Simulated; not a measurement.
Relaxation of Nb₂O₅

The calculation used DFT r2SCAN, scalar-relativistic, plane waves, PAW. Run with 500 eV cutoff, 6×6×6 k-mesh, Gaussian smearing of 0.02 eV, no spin polarisation.

What was changed: relaxed at -2 GPa.

Command:

```bash
dft run input.yaml --threads 2 --pin off --max-ram 5120MiB --backend cpu --events-out ev --progress --plain --runs-dir out
```

Input:

```yaml
crystal:
  lattice:
    - [6.4888992543, -1.9242139707, 0.0077396219]
    - [6.4888992543, 1.9242139707, 0.0077396219]
    - [-0.0539318039, 0.0, 4.0079661141]
  atoms:
    - { symbol: Nb, position: [0.8536457125, 0.8536457125, 0.9334866509] }
    - { symbol: Nb, position: [0.1463542875, 0.1463542875, 0.0665133491] }
    - { symbol: O, position: [0.8512102737, 0.8512102737, 0.4879447918] }
    - { symbol: O, position: [0.1487897263, 0.1487897263, 0.5120552082] }
    - { symbol: O, position: [0.0, 0.0, 0.0] }
    - { symbol: O, position: [0.684790852, 0.684790852, 0.0039708324] }
    - { symbol: O, position: [0.315209148, 0.315209148, 0.9960291676] }
basis:
  ecutwfc: 500
kpoints:
  mp_grid: { grid: [6, 6, 6] }
hamiltonian:
  xc: r2scan
scf:
  occupations: { method: gaussian, width: 0.02 }
output:
  forces: true
  stress: true
  eigenvalues: true
relax:
  adjacent_minimum: "off"
  f_tol: 0.008
  max_steps: 50
  cell: { stress_tol: 0.08, p_target: -2.0 }
```

F is the free energy. Steps run on the plane waves of an earlier cell, but the last one, and at times one on the way, on a freshly chosen basis, so a repeated geometry can differ a little in energy. The relaxation lowers the enthalpy F + PV at the target pressure, so F itself can rise.

Steps:

```tsv
step	F − F(1) (eV)	largest force component (eV/Å)	V (Å³/atom)	P (GPa)
1	0.0000	0.384	14.298	-3.96
2	-0.0178	0.102	14.184	-1.93
3	-0.0174	0.072	14.193	-1.96
4	-0.0157	0.008	14.218	-2.02
5	-0.0158	0.013	14.218	-1.98
6	-0.0156	0.004	14.221	-2.00
7	-0.0153	0.004	14.221	-2.00
```

Relaxed structure:

```cif
data_structure
_symmetry_space_group_name_H-M 'P 1'
_symmetry_Int_Tables_number 1
_cell_length_a 6.7442
_cell_length_b 6.7442
_cell_length_c 4.0119
_cell_angle_alpha 90.679
_cell_angle_beta 90.679
_cell_angle_gamma 33.063
_cell_volume 99.55
loop_
_atom_site_label
_atom_site_type_symbol
_atom_site_fract_x
_atom_site_fract_y
_atom_site_fract_z
_atom_site_occupancy
Nb1 Nb 0.85363 0.85363 0.93246 1
Nb2 Nb 0.14637 0.14637 0.06754 1
O1 O 0.85136 0.85136 0.49093 1
O2 O 0.14864 0.14864 0.50907 1
O3 O 0.00000 0.00000 0.00000 1
O4 O 0.68490 0.68490 0.00427 1
O5 O 0.31510 0.31510 0.99573 1
```

It takes space group C2/m (No. 12, monoclinic). Conventional cell: a = 12.931 Å, b = 3.838 Å, c = 4.012 Å, α = 90.00°, β = 90.71°, γ = 90.00°. Nb (site symmetry m) has 4 O at 1.77 to 2.00 Å as nearest neighbours. O (site symmetry m) is surrounded by 1 Nb at 1.77 Å. Around O (site symmetry 2/m) lie 2 Nb at 1.91 Å. Around O (site symmetry m) lie 3 Nb at 2.00 to 2.20 Å.

The run converged. The run took 49 s on 2 threads of Oxide Virtual Turin-like Processor (Zen 5), on a shared host, peak memory 0.9 GiB.